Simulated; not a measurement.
Two runs on SiO₂

The cell is COD entry 9006285, as deposited and not checked against the literature; nothing was relaxed.

First run: DFT, PBE, all-electron LAPW, scalar-relativistic.

Command: `dft run input.yaml --threads 2 --pin off --max-ram 6144MiB --backend cpu --events-out ev --progress --plain --runs-dir out` The run took 2.9 min on 2 threads of Arm Neoverse V1 (shared host), peak memory 0.73 GiB.

```yaml
crystal:
  lattice:
    - [-2.37405, 2.37405, 3.744]
    - [2.37405, -2.37405, 3.744]
    - [2.37405, 2.37405, -3.744]
  atoms:
    - { symbol: Si, position: [0.0, 0.0, 0.0] }
    - { symbol: Si, position: [0.75, 0.25, 0.5] }
    - { symbol: O, position: [0.99838, 0.625, 0.87338] }
    - { symbol: O, position: [0.375, 0.24838, 0.37338] }
    - { symbol: O, position: [0.75162, 0.125, 0.12662] }
    - { symbol: O, position: [0.875, 0.00162, 0.62662] }
kpoints:
  mp_grid: { grid: [7, 7, 7] }
  band_path:
    path:
      - [0.0, 0.0, 0.0]
      - [0.0, 0.0, 0.5]
      - [0.25, 0.25, 0.25]
      - [0.0, 0.5, 0.0]
      - [0.0, 0.0, 0.0]
      - [0.5, 0.5, -0.5]
      - [0.350518975, 0.649481025, -0.350518975]
      - [-0.350518975, 0.350518975, 0.350518975]
      - [0.0, 0.0, 0.0]
    npoints: 14
scf:
  occupations: { method: fermi_dirac, width: 0.03 }
hamiltonian:
  xc: pbe
  pseudopotentials: { kind: all_electron, lapw: { basis_error: 0.001 } }
output:
  forces: true
  stress: true
  eigenvalues: true
  fatbands: true
  populations: true
  dos: { projected: true, de: 0.2, e_range: [-14, 8] }
```

Result: converged; pressure 3.51 GPa; largest force 0.130 eV/Å; gap on the k mesh 6.05 eV (the mesh can miss the band edges); 8 SCF iterations.

The input is then changed:

```diff
@@ -12,5 +12,5 @@
     - { symbol: O, position: [0.875, 0.00162, 0.62662] }
 kpoints:
-  mp_grid: { grid: [7, 7, 7] }
+  mp_grid: { grid: [6, 6, 6] }
   band_path:
     path:
@@ -27,4 +27,5 @@
 scf:
   occupations: { method: fermi_dirac, width: 0.03 }
+  mixing: { algorithm: msr1, beta: 0.7 }
 hamiltonian:
   xc: pbe
@@ -34,6 +35,5 @@
   stress: true
   eigenvalues: true
-  fatbands: true
   populations: true
-  dos: { projected: true, de: 0.2, e_range: [-14, 8] }
+accuracy: low
```

(1) Predict the outcome of the changed run.

Answers

(1) It converged; energy at zero smearing 0.0 meV/atom from the first run; pressure 3.51 GPa; largest force 0.130 eV/Å; gap on the k mesh 6.05 eV; 8 SCF iterations.
